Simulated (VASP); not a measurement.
TiSi: equation of state with PBEsol

The system is TiSi.

```xyz
2
Lattice="3.7989 0.0000 0.0000 0.0000 1.8067 2.1395 0.0000 -1.8067 2.1395" Properties=species:S:1:pos:R:3 pbc="T T T"
Ti    0.0000    0.0000    0.1919
Si    1.8995    0.0000    2.3819
```

The cell comes from a database or a generator and needn't be the stable form of this composition.

| Item | Value |
| --- | --- |
| Program | VASP 6.6.1 |
| Task | equation of state |
| Functional | PBEsol |
| Potentials or basis | VASP PAW PBE potentials, release 64 (Ti_sv, Si) |
| Cutoff | 520 eV |
| k mesh | 7 × 10 × 10 |
| Occupations | fermi-dirac, width 0.05 eV |
| Spin | no spin polarisation |
| Ladder | free |
| Further INCAR settings | ALGO = Normal; EDIFF = 1e-07; NBANDS = 15 |

```json
{"Equilibrium volume": "14.23 Å³/atom", "Bulk modulus at fixed shape and positions": "147 GPa", "Pressure derivative of the bulk modulus": "4.0"}
```

Energy against volume, from the lowest point:
```tsv
volume (Å³/atom)	energy (meV/atom)
13.803	5.49
14.097	0.00
14.391	0.31
14.684	5.87
14.978	16.16
15.272	30.72
15.566	49.12
```

All runs of the series together: 3.1 min on 1 thread of Intel(R) Xeon(R) Platinum 8488C (Sapphire Rapids) (shared host).

Caveat: the cell was scaled at fixed shape and fractional positions, which overstates the stiffness of a crystal with free parameters, most of all of layers and chains; the PAW data sets were made with another functional, which shifts forces and pressure a little.
